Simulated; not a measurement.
TlSe:

```
Tl Se
1.0
     3.75265    0.00000    0.00000
     0.00000    3.75265    0.00000
     0.00000    0.00000    3.75265
Tl Se
1 1
Direct
  0.50000 0.50000 0.50000
  0.00000 0.00000 0.00000
```

The cell comes from a database or a generator and needn't be the stable form of this composition.

Base run:

* Program: an electronic-structure code
* Functional: PBEsol
* Potentials or basis: all-electron LAPW, scalar-relativistic
* Cutoff: 160 eV (chosen from the basis error)
* Basis error allowed: 0.001 eV/atom
* k mesh: 7 × 7 × 7
* Occupations: gaussian, width 0.05 eV
* Spin: no spin polarisation

Its results: band gap on the k mesh none (metal or under the smearing width); pressure -3.4 GPa.

The run is repeated on the same cell with these changes: functional from PBEsol to PBE. What comes out?

Band gap on the k mesh none (metal or under the smearing width); pressure -0.2 GPa.

PBE binds less tightly than PBEsol, so the same cell stands under more pressure.

Wall time of the runs with 2 atoms in the input: PBEsol single point, 6.3 s; PBE single point, 6.6 s. They ran on one thread of Arm Neoverse V2. This isn't a like-for-like benchmark. The hosts were shared, so the times are rough. The program was a development build.
